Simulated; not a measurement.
YN:

```xyz
2
Lattice="0.0000 2.4385 2.4385 2.4385 0.0000 2.4385 2.4385 2.4385 0.0000" Properties=species:S:1:pos:R:3 pbc="T T T"
Y     0.0000    0.0000    0.0000
N     2.4385    2.4385    2.4385
```

Base run:

```yaml
Program: an electronic-structure code
Functional: r2SCAN
Potentials_or_basis: all-electron LAPW, scalar-relativistic
Cutoff: 246 eV (chosen from the basis error)
Basis_error_allowed: 0.001 eV/atom
k_mesh: 9 × 9 × 9
Occupations: fermi-dirac, width 0.05 eV
Spin: no spin polarisation
```

Its results: band gap on the k mesh 0.62 eV, indirect (least direct gap 1.03 eV); pressure 2.0 GPa.

**Question.** The run is repeated on the same cell with these changes: functional from r2SCAN to PBEsol. What comes out?

**Answer.** Band gap on the k mesh 0.16 eV, indirect (least direct gap 0.56 eV); pressure -2.1 GPa.

r2SCAN gives the wider gap, since meta-GGAs in the generalised Kohn-Sham scheme recover part of the derivative discontinuity.

A k mesh can miss the band edges.

Wall times with 2 atoms in the input: PBEsol band structure, 11 s; r2SCAN band structure, 13 s. They ran on one thread of AMD EPYC 7R43 (Zen 3). Each time covers all that its run computed. The hosts were shared, so the times are rough. The program was a development build.
